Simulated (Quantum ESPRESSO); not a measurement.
Crystal: AlAs.

```xyz
2
Lattice="0.0000 2.8304 2.8304 2.8304 0.0000 2.8304 2.8304 2.8304 0.0000" Properties=species:S:1:pos:R:3 pbc="T T T"
As    4.2456    4.2456    4.2456
Al    0.0000    0.0000    0.0000
```

Program: Quantum ESPRESSO 7.5. Alike in all runs: task band structure; potentials or basis PseudoDojo 0.4.1 SR PBE standard; no spin polarisation; cell as given; k mesh 8 × 8 × 8; cutoff (eV) 1143; smearing fermi-dirac 0.05 eV.

Q: Order these runs on this cell by their band gap on the k mesh, lowest first.
A. level Q2D
B. level HCTH
C. level EV93

A: A (1.25 eV), B (1.76 eV), C (2.29 eV).

Caveats: the potentials were made for a functional far from this one (some runs).

Time and hardware: 3 timed runs behind this (inputs of 2 atoms) needed 61 to 63 s of wall time each, on one thread of Arm Neoverse V2. The hosts were shared with other jobs.
